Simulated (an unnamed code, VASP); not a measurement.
**AgI in VASP and in the unnamed code**

The input INCAR:

```
  ALGO = Normal
  EDIFF = 1E-7
  ENCUT = 520
  GGA = PE
  ISIF = 2
  ISMEAR = -5
  LASPH = True
  LCHARG = False
  LREAL = False
  LWAVE = False
  NBANDS = 26
  NELM = 100
  PREC = Accurate
  SIGMA = 0.1
```

The input KPOINTS:

```
k-points
0
Gamma
  4 4 2
```

POSCAR

```
AgI
1.0
    4.3878617290      0.0000000000      0.0000000000
    0.0000000000      4.3878617290      0.0000000000
    0.0000000000      0.0000000000      6.5212642968
Ag I
2 2
Direct
    0.0000000000      0.0000000000      0.0000000000
    0.5000000000      0.5000000000      0.0000000000
    0.0000000000      0.5000000000      0.7208167600
    0.5000000000      0.0000000000      0.2791832400
```

Input for the unnamed code:

```yaml
crystal:
  lattice:
    - [4.387861729, 0.0, 0.0]
    - [0.0, 4.387861729, 0.0]
    - [0.0, 0.0, 6.5212642968]
  atoms:
    - { symbol: Ag, position: [0.0, 0.0, 0.0] }
    - { symbol: Ag, position: [0.5, 0.5, 0.0] }
    - { symbol: I, position: [0.0, 0.5, 0.72081676] }
    - { symbol: I, position: [0.5, 0.0, 0.27918324] }
basis:
  ecutwfc: 420
  ecutrho_ratio: 4
kpoints:
  mp_grid: { grid: [4, 4, 2] }
hamiltonian:
  xc: pbe
scf:
  occupations: { method: tetrahedron }
output:
  forces: true
  stress: true
  eigenvalues: true
```

Alike in both runs: task single point; functional PBE; k mesh 4 × 4 × 2; occupations tetrahedron; no spin polarisation.

```csv
,VASP,unnamed code
version,VASP 6.6.1,unnamed code
potentials or method,"VASP PAW PBE potentials, release 64 (Ag, I)","scalar-relativistic, plane waves, PAW"
plane-wave cutoff (eV),520,420
valence electrons in the cell,36,72
```

|  | VASP | unnamed code | unnamed code less VASP |
| --- | --- | --- | --- |
| gap on the k mesh at the Fermi level (eV) | 1.46 | 1.46 | +0.005 |
| least direct gap on the mesh (eV) | 1.46 | 1.46 | +0.005 |
| pressure (GPa) | 2.9 | 3.0 | +0.06 |
| largest component of the traceless stress (GPa) | 0.06 | 0.07 | +0.013 |
| rms of the force components (eV/Å) | 0.184 | 0.189 | +0.0048 |

Atom by atom the forces differ by 0.005 eV/Å (rms over components). The two sets of potentials don't hold the same shells in valence. The unnamed code warned: «band_table_not_solved_further».

Caveats: the k mesh is coarse (spacing up to 0.48 Å⁻¹), so the values aren't converged; spin-orbit coupling is left out, which moves the levels of the heavy elements; this functional lacks dispersion, which binds the layers, so the pressure and a relaxed spacing across them are unreliable.

How long it took:

- unnamed code: 7.9 s of wall time on 1 thread (processor not recorded), started by `dft run input.yaml --threads 1 --pin off --max-ram 1331MiB --backend cpu --events-out ev --progress --plain --runs-dir out`.

Each time is that of a single run on a host shared with other jobs, which can slow it. A time includes anything else that the run computed. The unnamed code was a development build.
